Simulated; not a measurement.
## LiVO3: a run for the field gradients

```yaml
crystal:
  lattice:
    - [5.131326352, -4.16353403, 0.0]
    - [5.131326352, 4.16353403, 0.0]
    - [-2.1466648289, 0.0, 5.4254009525]
  atoms:
    - { symbol: Li, position: [0.91955996, 0.08044004, 0.25] }
    - { symbol: Li, position: [0.08044004, 0.91955996, 0.75] }
    - { symbol: Li, position: [0.27686614, 0.72313386, 0.25] }
    - { symbol: Li, position: [0.72313386, 0.27686614, 0.75] }
    - { symbol: V, position: [0.81064671, 0.62030123, 0.23586167] }
    - { symbol: V, position: [0.62030123, 0.81064671, 0.73586167] }
    - { symbol: V, position: [0.18935329, 0.37969877, 0.76413833] }
    - { symbol: V, position: [0.37969877, 0.18935329, 0.26413833] }
    - { symbol: O, position: [0.32122193, 0.38439312, 0.08041432] }
    - { symbol: O, position: [0.67877807, 0.61560688, 0.91958568] }
    - { symbol: O, position: [0.38439312, 0.32122193, 0.58041432] }
    - { symbol: O, position: [0.99873034, 0.22184265, 0.66234264] }
    - { symbol: O, position: [0.00126966, 0.77815735, 0.33765736] }
    - { symbol: O, position: [0.22184265, 0.99873034, 0.16234264] }
    - { symbol: O, position: [0.92305904, 0.37265762, 0.22301634] }
    - { symbol: O, position: [0.77815735, 0.00126966, 0.83765736] }
    - { symbol: O, position: [0.37265762, 0.92305904, 0.72301634] }
    - { symbol: O, position: [0.62734238, 0.07694096, 0.27698366] }
    - { symbol: O, position: [0.07694096, 0.62734238, 0.77698366] }
    - { symbol: O, position: [0.61560688, 0.67877807, 0.41958568] }
kpoints:
  mp_grid: { grid: [4, 4, 4] }
scf:
  occupations: { method: fermi_dirac, width: 0.02 }
  max_iter: 50
hamiltonian:
  xc: pbe
  pseudopotentials: { kind: paw }
output:
  forces: true
  stress: true
  populations: true
  efg:
    quadrupole_moments_barn: { Li: -0.0401, V: -0.052, O: -0.02558 }
    contact_densities: true
magnetization:
  spin_polarized: 2.5
```

```sh
dft run input.yaml --threads 1 --pin off --max-ram 2560MiB --backend cpu --events-out ev --progress --plain --runs-dir out
```

Task: What happens when this input is run?

Result: The program refused the input. The input holds a value of the wrong type. The program says:

```
Error: YAML parse error: error: line 43 column 19: invalid boolean (strict mode expects true/false)
  --> <input>:43:19
   |
41 |     contact_densities: true
42 | magnetization:
43 |   spin_polarized: 2.5
   |                   ^ invalid boolean (strict mode expects true/false)
```

Against a sound input the change was `magnetization.spin_polarized`: not typed → 2.5; `scf.max_iter`: not typed → 50.

With the sound settings the run converges and gives V_zz (10²¹ V/m²) Li1 0.11 (η 0.44), Li3 0.18 (η 0.31), V -3.41 (η 0.82), O9 3.58 (η 0.50), O12 -3.10 (η 0.22), O15 -2.23 (η 0.71); a site carries the number of its first atom in the input. With these PAW files V_zz is typically within 2 to 3 % of all-electron values, but misses above 10 % occur on Li.
